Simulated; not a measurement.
# BiBrO: convergence with k mesh

BiBrO:

```
CELL_PARAMETERS angstrom
3.91600 0.00000 0.00000
0.00000 3.91600 0.00000
0.00000 0.00000 8.07700
ATOMIC_POSITIONS crystal
Bi 0.50000 0.00000 0.84600
Bi 0.00000 0.50000 0.15400
Br 0.50000 0.00000 0.34700
Br 0.00000 0.50000 0.65300
O 0.50000 0.50000 0.00000
O 0.00000 0.00000 0.00000
```

* Program: an electronic-structure code
* Task: convergence study
* Functional: r2SCAN
* Potentials or basis: built-in PAW
* Cutoff: 500 eV (not typed: the program's choice for these potentials)
* k mesh: 2 × 2 × 1
* Occupations: gaussian, width 0.05 eV
* Spin: no spin polarisation

These are the settings of the first run; the series varies k mesh, with any setting tied to it.

Hardware: 2 threads of Arm Neoverse V1, with other jobs on the host.

```tsv
k mesh	energy less the tightest run, at zero smearing (meV/atom)	pressure (GPa)	largest force (eV/Å)	gap on the mesh (eV)	SCF cycles	CPU time (s)	peak memory (GiB)
2 × 2 × 1	59.08	2.43	0.308	2.907	7	4.7	0.56
3 × 3 × 2	7.21	1.49	0.114	2.591	7	6.6	0.58
4 × 4 × 2	1.37	1.47	0.090	2.678	7	9.9	0.61
5 × 5 × 3	0.24	1.47	0.091	2.607	7	9.9	0.61
6 × 6 × 3	0.04	1.47	0.091	2.650	7	14	0.64
8 × 8 × 4	0.01	1.47	0.090	2.553	7	29	0.69
9 × 9 × 5	0.00	1.47	0.090	2.597	7	29	0.68
11 × 11 × 6	0.00	1.47	0.090	2.562	7	50	0.78
```

Against the tightest run, the energy stays within 1 meV/atom from 5 × 5 × 3 on; the pressure stays within 0.1 GPa from 3 × 3 × 2 on; the largest force stays within 0.005 eV/Å from 4 × 4 × 2 on. Not settled before the last step: the gap on the mesh (to 0.01 eV). Meshes of other sizes hit other points, so gaps and Fermi surfaces needn't settle smoothly. The tightest run that finished is the yardstick and may itself not be fully converged.

Caveat, for the tightest run too: odd divisions of the mesh miss points on the zone boundary, where band edges often lie, so the gap on the mesh can be too wide; spin-orbit coupling is left out, which as a rule narrows the gap of such compounds by several tenths of an eV; the PAW data sets come from PBE, with cores solved anew for the run's functional, which leaves a small shift of forces and pressure.
